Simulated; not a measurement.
Run this with the DFT code, driven from Python and show what comes out.

The script, `run_drho.py`:
```python
'''Density of NbRu less that of its sublattices.'''

import warnings

import dft as az
import numpy as np

vectors0 = np.array([
    [3.0, 0.0, 0.0],
    [0.0, 3.0, 0.0],
    [0.0, 0.0, 3.38],
])
sites = [
    ('Nb', (0.0, 0.0, 0.0)),
    ('Ru', (0.5, 0.5, 0.5)),
]


def on_lattice(cell):
    crystal = az.Crystal(lattice=az.Lattice.of(cell))
    for symbol, position in sites:
        crystal = crystal.atom(symbol, position)
    return crystal

warnings.simplefilter('ignore', az.DeckWarning)

# one cutoff and one grid for all runs, so that the fields can be subtracted
def solve(crystal):
    return (
        crystal.calculation()
        .functional('pbesol')
        .occupations(az.OccupationsMethod.FERMI_DIRAC, width=0.1)
        .basis(460, grid_basis='typed')
        .kpoints(8, 8, 7)
        .density()
        .run(threads=1)
    )


whole = solve(on_lattice(vectors0))
difference = whole.density().channels[0].density_e_per_ang3.copy()
binding = whole.report['free_energy_ev']
for element in ['Nb', 'Ru']:
    part = az.Crystal(lattice=az.Lattice.of(vectors0))
    for symbol, position in sites:
        if symbol == element:
            part = part.atom(symbol, position)
    alone = solve(part)
    difference -= alone.density().channels[0].density_e_per_ang3
    binding -= alone.report['free_energy_ev']
    print(f'{element} sublattice: {alone.report["n_electrons"]:g} electrons, {alone.report["n_iterations"]} iterations')

voxel = abs(np.linalg.det(vectors0)) / difference.size
print(f'energy of the crystal less its unpolarised sublattices: {binding / len(sites):.4f} eV/atom')
print(f'net charge of the difference {difference.sum() * voxel:.5f} e, charge moved {0.5 * np.abs(difference).sum() * voxel:.3f} e')
print(f'extremes {difference.min():.4f} and {difference.max():.4f} e/A^3')
for (symbol, position) in sites:
    index = tuple(int(round(p * n)) % n for p, n in zip(position, difference.shape))
    print(f'  change of the pseudo-density at the grid point nearest {symbol}: {difference[index]:+.4f} e/A^3')
```

```console
$ python run_drho.py
Nb sublattice: 13 electrons, 6 iterations
Ru sublattice: 16 electrons, 6 iterations
energy of the crystal less its unpolarised sublattices: -3.3697 eV/atom
net charge of the difference -0.00000 e, charge moved 0.602 e
extremes -0.3508 and 0.1194 e/A^3
  change of the pseudo-density at the grid point nearest Nb: -0.0036 e/A^3
  change of the pseudo-density at the grid point nearest Ru: -0.0262 e/A^3
```

For a metal this k-point mesh is coarse: on a finer one energies can move by several to tens of meV an atom and pressures by half a GPa or more, differences at one mesh by less. Densities and potentials on the grid are those of the valence electrons, and inside the cores they hang on the potentials used. The structure is a deposited one; some such entries were measured under pressure or heat, so a shift against it needn't be the functional's error alone. Charge moved counts every rearrangement, bonding and polarisation too, and is no transfer between atoms; the bare sublattices are artificial references. Values near the nuclei depend on the potentials. Hardware and time: 4.1 s on 1 thread of Arm Neoverse V1, on a shared host, peak memory 0.38 GiB.

(Lines on the test bed's own set-up are left out of the output.)
